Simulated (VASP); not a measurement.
This VASP 6.6.1 run on SrCd needs a look.

The input run.py:

```python
from ase.calculators.vasp import Vasp
from ase.io import read

atoms = read('SrCd.cif')
calc = Vasp(
    directory='calc',
    xc='pbe',
    pp='PBE',
    setups='recommended',
    prec='Accurate',
    encut=600,
    ediff=1e-07,
    ismear=-1,
    sigma=0.02,
    lreal=False,
    lasph=True,
    nelm=81,
    algo='Fast',
    isif=3,
    lwave=False,
    lcharg=False,
    lorbit=11,
    lsorbit=True,
    gga_compat=False,
    ivdw=3,
    ibrion=2,
    nsw=1,
    ediffg=-0.02,
    kpts=[5, 5, 5],
    gamma=True,
)
atoms.calc = calc

print('energy (eV):', atoms.get_potential_energy())
print('free energy (eV):', atoms.get_potential_energy(force_consistent=True))
print('forces (eV/A):')
print(atoms.get_forces())
print('stress (eV/A^3, Voigt):', atoms.get_stress())
print('Fermi level (eV):', calc.get_fermi_level())
print('cell (A, degrees):', atoms.cell.cellpar())
print('volume (A^3):', atoms.get_volume())
print('scaled positions:')
print(atoms.get_scaled_positions())
```

File SrCd.cif:

```cif
data_SrCd
_cell_length_a 4.00300000
_cell_length_b 4.00300000
_cell_length_c 4.00300000
_cell_angle_alpha 90.00000000
_cell_angle_beta 90.00000000
_cell_angle_gamma 90.00000000
_space_group_name_H-M_alt 'P1'
_space_group_name_Hall 'P 1'
_space_group_IT_number 1
loop_
_space_group_symop_operation_xyz
'x,y,z'
loop_
_atom_site_label
_atom_site_type_symbol
_atom_site_symmetry_multiplicity
_atom_site_Wyckoff_symbol
_atom_site_fract_x
_atom_site_fract_y
_atom_site_fract_z
_atom_site_occupancy
Cd1 Cd 1 a 0.0000000000 0.0000000000 0.0000000000 1
Sr1 Sr 1 a 0.5000000000 0.5000000000 0.5000000000 1
```

Potentials or basis: VASP PAW PBE potentials, release 64 (Cd, Sr_sv).

Run with:

```console
$ python run.py
```

Output:

```text
energy (eV): -3.2910329899999997
free energy (eV): -3.29299903
forces (eV/A):
[[0. 0. 0.]
 [0. 0. 0.]]
stress (eV/A^3, Voigt): [-4.37819995e-03 -4.37819995e-03 -4.37819995e-03  2.57774327e-09
  3.15820362e-09  2.57774327e-09]
Fermi level (eV): 2.18745583
cell (A, degrees): [ 4.003  4.003  4.003 90.    90.    90.   ]
volume (A^3): 64.144108027
scaled positions:
[[0.  0.  0. ]
 [0.5 0.5 0.5]]
```

OUTCAR:

```text
ENCUT = 600.000000
[... 1144 lines left out ...]
--------------------------------------------------
tot          0.000  -0.000  -0.000  -0.000
```

Q: Diagnose the run.

A: The run did not converge. The input holds a flaw that was put in on purpose: too few ionic steps (NSW = 1).

The VASP run behind this (2 atoms in its input) lasted 3.6 min of wall time on one MPI rank of Intel Xeon Platinum 8375C (Ice Lake). The host was shared, so the time is rough.
